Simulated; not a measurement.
**PbSe: frozen-core PAW against all-electron methods**

```xyz
2
Lattice="0.0000 3.0621 3.0621 3.0621 0.0000 3.0621 3.0621 3.0621 0.0000" Properties=species:S:1:pos:R:3 pbc="T T T"
Pb    0.0000    0.0000    0.0000
Se    3.0621    3.0621    3.0621
```

Atom numbers follow the list: Pb1, Se2.

The cell is COD entry 9008695, as deposited and not checked against the literature; nothing was relaxed.

No spin–orbit coupling, which matters for the heavy atoms here.

Levels of theory: DFT, r2SCAN, PAW with the program's default frozen-core files, scalar-relativistic; DFT, r2SCAN, all-electron LAPW, scalar-relativistic.

For PAW: a Γ-centred 9×9×9 k mesh, Fermi–Dirac smearing of 0.01 eV, cutoff 500 eV, no spin polarisation; the PAW files were made with PBE, and the program remakes their frozen cores for this functional. LAPW targets a basis error of 0.25 meV/atom. The runs share mesh, smearing and spin set-up. Plane-wave (PAW) pressures include the program's estimate of the Pulay term.

Stress and pressure are positive in compression.

Levels count from the top of the valence band.

```csv
quantity,PAW,LAPW
pressure (GPa),1.42,1.42
band gap (eV),0.577,0.580
highest filled level at W (eV),-0.888,-0.888
lowest empty level at W (eV),2.157,2.160
highest filled level at K (eV),-2.472,-2.471
lowest empty level at K (eV),3.685,3.686
highest filled level at Γ (eV),-2.038,-2.036
lowest empty level at Γ (eV),5.026,5.028
```

PAW's pressure differs from the LAPW value by about 0.01 GPa or less.

Run times: of two timed runs behind this (inputs of 2 atoms), the shorter took 9.9 s of wall time and the longer 24 s, on one thread of AMD EPYC 7R43 (Zen 3). Launch command: `dft run input.yaml --threads 1 --pin off --max-ram 2048MiB --backend cpu --events-out ev --progress --plain --runs-dir out`. The hosts were shared, so the times are rough. The program was a development build.
